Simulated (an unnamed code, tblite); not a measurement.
AuBr: GFN2-xTB, run from Python

These are simulated results from tblite 0.8.0, not measurements. The cell began as a measured structure and was relaxed with r2SCAN+rVV10 in plane waves (unnamed code). All runs are without spin polarisation.

It is tetragonal, I4_1/amd (No. 141); conventional cell a = 6.946 Å, c = 9.147 Å, 27.58 Å³ an atom. Around Au lie 2 Br at 2.42 Å; around Br lie 2 Au at 2.42 Å.

tblite solves periodic systems at the zone centre alone, so the script builds a cluster of 2×2×1 conventional cells (64 atoms), which folds in a coarse mesh of k points.

Input script:

```python
import json
from ase import Atoms
from ase.build import make_supercell
from ase.units import Bohr, GPa, Hartree
from tblite.interface import Calculator

atoms = Atoms(['Au', 'Au', 'Au', 'Au', 'Br', 'Br', 'Br', 'Br'],
              cell=[[-3.47296188, 3.47296188, 4.57362442], [3.47296188, -3.47296188, 4.57362442], [3.47296188, 3.47296188, -4.57362442]],
              scaled_positions=[[0.875, 0.125, 0.75], [0.875, 0.625, 0.75], [0.375, 0.125, 0.25], [0.875, 0.125, 0.25], [0.309739319, 0.309739319, 0.0], [0.059739319, 0.559739319, 0.5], [0.440260681, 0.940260681, 0.5], [0.690260681, 0.690260681, 0.0]],
              pbc=True)
cluster = make_supercell(atoms, [[0, 2, 2], [2, 0, 2], [1, 1, 0]])
calc = Calculator('GFN2-xTB', cluster.numbers, cluster.positions / Bohr, lattice=cluster.cell[:] / Bohr, periodic=cluster.pbc)
calc.set('temperature', 0.02 / Hartree)
calc.set('max-iter', 150)
res = calc.singlepoint()
levels = res.get('orbital-energies') * Hartree
nv = round(res.get('orbital-occupations').sum() / 2)
cells = len(cluster) // len(atoms)
out = {'energy_per_cell': res.get('energy') * Hartree / cells, 'homo': levels[nv - 1], 'lumo': levels[nv],
       'stress': (-res.get('virial') * Hartree / cluster.get_volume() / GPa).tolist(), 'charges': res.get('charges')[:len(atoms)].tolist(), 'electrons': 2 * nv / cells}
json.dump(out, open('results.json', 'w'))
for key, value in out.items():
    print(key, value)
```

Command: `python run.py`.

What it printed:

```
------------------------------------------------------------
  cycle        total energy    energy error   density error
------------------------------------------------------------
      1     -254.9516381008  -2.5524822E+02   2.9527048E-01
      2     -256.9520328347  -2.0003947E+00   1.8386702E-01
      3     -256.9962106525  -4.4177818E-02   1.3763391E-01
      4     -257.0201164526  -2.3905800E-02   3.3319354E-02
      5     -257.0243044600  -4.1880074E-03   2.1721982E-02
      6     -257.0270956624  -2.7912024E-03   7.9178277E-03
      7     -257.0275032633  -4.0760088E-04   2.1855690E-03
      8     -257.0275198672  -1.6603895E-05   2.3961778E-04
      9     -257.0275199149  -4.7754384E-08   8.0743410E-05
     10     -257.0275199218  -6.9155135E-09   4.3732438E-06
------------------------------------------------------------

energy_per_cell -874.259382934877
homo -10.081686460968564
lumo -4.401664922604493
stress [[0.6930597056312547, -1.1942065189697846e-07, 2.8134539701354934e-07], [-1.1942065187960327e-07, 0.693059705631223, -2.81345379499282e-07], [2.813453970241732e-07, -2.813453794579512e-07, 2.629079935621539]]
charges [0.3041978164722371, 0.30420103649755553, 0.3041959857661366, 0.3041948820219855, -0.304195107670088, -0.3041971150409778, -0.3041985594277654, -0.304195107670079]
electrons 72.0
```

The cycle table is in hartree for the whole cluster, and the lines after it are in eV (the energy for one cell). The printed stress is in GPa and positive in compression, and the pressure is its mean diagonal.

GFN2-xTB gives a gap of 5.68 eV. On the same cell, plane-wave PBE (unnamed code, 6×6×6 k points and the special points) gives a gap of 1.67 eV and r2SCAN a gap of 2.07 eV; on shared hosts these took about 28 and 63 core-seconds on the 8-atom cell. Spin-orbit coupling, left out in all these runs, can cut or reorder the gap by tenths of an eV, up to about 1 eV with Pb or Bi. xTB was fitted to molecules, so gaps, charges and pressures of solids can be far off, and the gap also depends on the size of the cluster.

The same script was run on cells scaled at fixed shape and fractional coordinates:

| volume (Å³/atom) | energy (meV/atom) | pressure (GPa, positive in compression) | gap (eV) |
| --- | --- | --- | --- |
| 24.27 | 91.0 | 8.41 | 5.85 |
| 25.93 | 27.6 | 4.16 | 5.94 |
| 27.58 | 0.0 | 1.34 | 5.68 |
| 29.24 | -2.2 | -0.68 | 5.34 |
| 30.89 | 13.2 | -2.05 | 4.85 |

A Birch-Murnaghan fit puts the minimum at 28.57 Å³/atom, 3.6 % above the given cell, with a bulk modulus of 33.8 GPa at fixed shape.

xTB was fitted mostly to molecules, and a small cluster samples few k points, so gaps, pressures and kinks along a curve can be far from a solid's.

No spin-orbit coupling is included; it can move band edges with weight on the heavy atoms by tenths of an eV.
